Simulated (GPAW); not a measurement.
Runs of GPAW 26.7.0 on AlN. The structure is cubic, space group F-43m (No. 216). Conventional cell: a = 4.368 Å, b = 4.368 Å, c = 4.368 Å, α = 90.00°, β = 90.00°, γ = 90.00°. Al (site symmetry -43m) is surrounded by 4 N at 1.89 Å. N (site symmetry -43m) is surrounded by 4 Al at 1.89 Å. Measurements of this composition are mostly on another form, of space group No. 186.

```tsv
task	level	potentials or basis	cell	k mesh	cutoff (eV)	smearing	band path	band points	older calculator (legacy_gpaw)	optimizer	fmax	mesh quality	gap on the mesh (eV)	pressure (GPa)	V0 of scaled cells (Å³/atom)	B0 (GPa)
electron localisation function	PBEsol	PAW data sets generated in the run's folder for this functional, pw	as given	5 × 5 × 5	680	fermi-dirac 0.01 eV	-	-	-	-	-	coarse	(a)	0.0	-	-
band structure	BEEF-vdW	GPAW PAW data sets (gpaw-data 1.2.1), pw	as given	10 × 10 × 10	800	fermi-dirac 0.05 eV	GXWKGLUWLK,UX	100	-	-	-	not flagged	3.58	-	-	-
equation of state	optB88-vdW	GPAW PAW data sets (gpaw-data 1.2.1), pw	as given	10 × 10 × 10	800	fermi-dirac 0.05 eV	-	-	yes	-	-	not flagged	-	-	(d)	(c)
single point	TB-mBJ	GPAW PAW data sets for LDA (gpaw-data 1.2.1), pw	as given	10 × 10 × 10	800	fermi-dirac 0.05 eV	-	-	-	-	-	not flagged	(b)	-	-	-
band structure	PW91	PAW data sets generated in the run's folder for this functional, pw	as given	10 × 10 × 10	800	fermi-dirac 0.05 eV	GXWKGLUWLK,UX	80	-	-	-	not flagged	3.35	5.0	-	-
relaxation of cell and atoms	PBEsol+D4	PAW data sets generated in the run's folder for this functional, pw	relaxed	10 × 10 × 10	800	fermi-dirac 0.05 eV	-	-	-	BFGS	0.02 eV/Å	not flagged	3.18	-0.3	-	-
dielectric tensor	RPBE	the program's PAW data sets (release 1.2.1) made for this functional, pw	as given	8 × 8 × 8	550	fermi-dirac 0.001 eV	-	-	-	-	-	not flagged	3.32	-	-	-
band structure	PBE	JTH PAW 2.0, PBE, pw	as given	10 × 10 × 10	800	fermi-dirac 0.05 eV	GXWKGLUWLK,UX	100	-	-	-	not flagged	3.30	5.0	-	-
equation of state	PBE+D4	GPAW PAW data sets (gpaw-data 1.2.1), pw	as given	10 × 10 × 10	800	fermi-dirac 0.05 eV	-	-	-	-	-	not flagged	-	-	10.50	200
band structure	PBEsol	PAW data sets generated in the run's folder for this functional, pw	as given	10 × 10 × 10	800	fermi-dirac 0.05 eV	GXWKGLUWLK,UX	60	-	-	-	not flagged	3.18	2.2	-	-
equation of state	RPBE+D4	the program's PAW data sets (release 1.2.1) made for this functional, pw	as given	10 × 10 × 10	800	fermi-dirac 0.05 eV	-	-	-	-	-	not flagged	-	-	10.37	202
equation of state	OLYP+D3(BJ)	PAW data sets generated in the run's folder for this functional, pw	as given	10 × 10 × 10	800	fermi-dirac 0.05 eV	-	-	-	-	-	not flagged	-	-	10.07	216
```

Alike in all rows: no spin polarisation.

**Question.** Estimate the missing entries.

**Answer.** (a) 3.76; (b) 4.97; (c) 196; (d) 10.72.

Caveats: some runs use coarse meshes; the PAW data sets were made with another functional, which shifts forces and pressure a little (some runs); the cutoff is short for stress and forces, so pressures can be off by a GPa or more (some runs); an odd mesh through Γ misses points on the zone boundary, where band edges often lie (some runs); a model potential gives levels but no total energy (some runs); the real-space grid changes only in steps as the cell moves (some runs); the long-wavelength limit can be off by a per cent or two (some runs); the program truncates these outside data sets (some runs).

Not every run made on this cell is shown here.

Cost: 12 timed runs behind this (inputs of 2 atoms) took 4.7 s to 2.1 min of wall time each (median 43 s), on one thread of various AMD EPYC, Arm Neoverse and Intel Xeon processors. Among them: PW91 band structure, 22 s; PBEsol band structure, 26 s; TB-mBJ single point, 42 s; PBEsol+D4 cell relaxation, 44 s; OLYP+D3(BJ) equation of state, 67 s; PBE+D4 equation of state, 84 s. This isn't a like-for-like benchmark. The hosts were shared, so the times are rough.
